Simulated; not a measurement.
# TlFeSe2 (I-4m2): spiral at q = 0

These are results of DFT, LDA, all-electron LAPW, scalar-relativistic, not measurements.

Command: `dft run input.yaml --threads 2 --pin off --max-ram 6144MiB --backend cpu --events-out ev --progress --plain --runs-dir out`

```yaml
crystal:
  lattice:
    - [-1.886803, 1.886803, 7.141869]
    - [1.886803, -1.886803, 7.141869]
    - [1.886803, 1.886803, -7.141869]
  atoms:
    - { symbol: Tl, position: [0.0, 0.0, 0.0] }
    - { symbol: Fe, position: [0.25, 0.75, 0.5], spin: 2.7, spin_axis: [1.0, 0.0, 0.0] }
    - { symbol: Se, position: [0.647909, 0.647909, 0.0] }
    - { symbol: Se, position: [0.352091, 0.352091, 0.0] }
magnetization:
  noncollinear: true
  spin_spiral: { q: [0.0, 0.0, 0.0] }
kpoints:
  mp_grid: { grid: [8, 8, 8] }
scf:
  occupations: { method: fermi_dirac, width: 0.1 }
  lower_state_search: "off"
hamiltonian:
  xc: lda
  pseudopotentials: { kind: all_electron, lapw: { basis_error: 0.001 } }
output:
  eigenvalues: false
```

Log:

```
settings of this run that can trade accuracy for cost: output.eigenvalues: false. Do not mix this run's numbers with those of runs without the same settings; the input reference describes each key
LAPW: plane waves up to 9.309 Å⁻¹, error target 1.0e-3 eV per atom; small_component_spin mean_spin; Fe in spheres of 1.203 Å, 16 of its electrons in bands, Dirac shells []; Se in spheres of 1.181 Å, 24 of its electrons in bands, Dirac shells []; Tl in spheres of 1.279 Å, 45 of its electrons in bands, Dirac shells [] (how accurate: hamiltonian.pseudopotentials.lapw.basis_error, Limitations)
Engine: dft
Pseudopotentials: kind: all_electron
Pseudopotential: Tl, LAPW, valence charge 45, lapw/all_electron/scalar/gaussian/Tl, Koelling and Harmon's equation, gaussian nucleus
Pseudopotential: Fe, LAPW, valence charge 16, lapw/all_electron/scalar/gaussian/Fe, Koelling and Harmon's equation, gaussian nucleus
Pseudopotential: Se, LAPW, valence charge 24, lapw/all_electron/scalar/gaussian/Se, Koelling and Harmon's equation, gaussian nucleus
Functional definition: SPW92
  exchange = slater_x
  correlation = pw_c
Crystal: 4 atoms, lattice volume = 101.701 Å³
Basis set: ecut = 330.17524729432614 eV, 1401 PW (Γ), FFT grids on a1+a3, a2+a3, a3, exchange–correlation at level 2
Bands: 132, of which v1, the nominal top of the filled ones, is band 109 counted from 1 (108 counted from 0)
Symmetry: 8 space group operations
k-points: 59 of 512
Spin spiral: q = (0, 0, 0) of the reciprocal vectors; moments are told in the frame that turns with it, a site's in that at the site
Non-local potential: Tl, projectors of the file, none
Non-local potential: Fe, projectors of the file, none
Non-local potential: Se, projectors of the file, none
Initial density: superposition of atomic densities (chi_scale 0.1, normalization cell, long waves kept whole (reshape's long-wave potential 1.03 eV rms))
Starting moments: Σ|m| = 2.7 μB on 1 of 4 sites
Initial wavefunctions: plane waves of lowest kinetic energy (no species holds an atomic orbital)
Functional: x = slater, c = lda
iter 1 solved again at ethr=8.54e-3 eV; its pass at ethr=1.00e-1 eV (dr2=9.31e0 eV) is discarded
SCF iter   1: F=—  HF=-717133.788156 eV  |F-HF|=—  |Δ(HF+E_count)|=         —  Δρ=4.91e-2  dr2=9.31e0  dr2_m=2.31e-1  ethr=8.54e-3  |M|=1.89e0 ∫|m|=1.92e0 μB  β_m=0.30  ⟨swp⟩=2.0  Hψ=48022  notcnv=0
preconditioner: auto → Kerker (q_TF=auto, 2.760 Å⁻¹)  [metal: Δε(μ)=0.005 eV  Ē_g=11.539 eV  σ=0.100 eV  W_gap=0.01  n_scr=42 (ndim 8)  ℏωp=21.2 eV  f_vac=0.103  D(μ)=3.78/eV (n_scr^D=32)]
spin=Noncollinear: Kerker preconditioning applied to the charge; magnetization (m_x, m_y, m_z) channels mix plain (no charge-response kernel on spin).
[...]
SCF iter  22: F=-717132.640339 eV  HF=-717132.640339 eV  |F-HF|=5.97e-8  |Δ(HF+E_count)|=   2.76e-8  Δρ=2.96e-6  dr2=5.91e-8  dr2_m=1.96e-9  ethr=3.90e-10  |M|=3.35e0 ∫|m|=3.36e0 μB  ⟨swp⟩=2.0  Hψ=22024  notcnv=0
SCF 1 converged in 22 iterations: F = -717132.640339 eV  dr2 = 5.91e-8
SCF converged after 22 iterations
Magnetization: |M| = 3.3547 μB,  M = (+3.3547, +0.0000, +0.0000) μB
Absolute magnetization: 3.3628 μB (∫|m|)
  site 0: m = (+0.0211, +0.0000, +0.0000) μB, |m| = 0.0211 μB  (R = 1.28 Å)
  site 1: m = (+2.8135, +0.0000, +0.0000) μB, |m| = 2.8135 μB  (R = 1.20 Å)
  site 2: m = (+0.0819, +0.0000, +0.0000) μB, |m| = 0.0819 μB  (R = 1.18 Å)
  site 3: m = (+0.0819, +0.0000, +0.0000) μB, |m| = 0.0819 μB  (R = 1.18 Å)
Free energy (F): -717132.640339 eV
Harris-Foulkes:  -717132.640339 eV  (|F-HF|=5.97e-8)
Internal energy: -717132.502671 eV  (E = F + TS)
E sigma→0 (E₀):  -717132.571505 eV
Entropy (-TS):   -0.137667 eV (-34.417 meV/atom)
Fermi energy:    9.739643 eV
--- Per-component energies (eV) ---
  E_band       = -9093.704425
  E_kinetic    = 802209.501715
  E_xc         = -16131.912108
  E_electrostatic = -1503210.092278  (all electrons and nuclei)
  E_smearing   = -0.137667  (= −TS)
  E_closure    = 0.000000  (closes the sum)
  E_atoms      = -717111.042976  (free atoms, spherical and without spin; not in F)
  Σ components = -717132.640339   (vs F -717132.640339, Δ=0.00e0)
  Basis errors (estimates in eV, not in F): energy 4.7e-4 per atom: plane waves 4.2e-4 (2.5e-4 summed), levels above the bands 6.5e-41, relativity 9.2e-9, radial functions 4.4e-5, core shells 1.7e-7; eigenvalues (radial functions only) 5.4e-5; not estimated: angular momenta, meshes, grids; target (lapw.basis_error) 1.0e-3; muffin-tin radii Fe 1.203 Å, Se 1.181 Å, Tl 1.279 Å
settings of this run that can trade accuracy for cost: output.eigenvalues: false. Do not mix this run's numbers with those of runs without the same settings; the input reference describes each key
```

Site moments (μB): Tl1 0.02, Fe2 2.81, Se3 0.08, Se4 0.08. Cell moment 3.35 μB in the turning frame.

The runs typed with the search for lower states off end where their start leads. Spin–orbit coupling is left out although heavy atoms are present. The magnetic state is the one that this cell and start allow. It needn't be the compound's measured order, which may need a larger cell or be absent.

It took 8.5 min on 2 threads of Intel(R) Xeon(R) 6975P-C (Granite Rapids), on a shared host, peak memory 2.5 GiB.
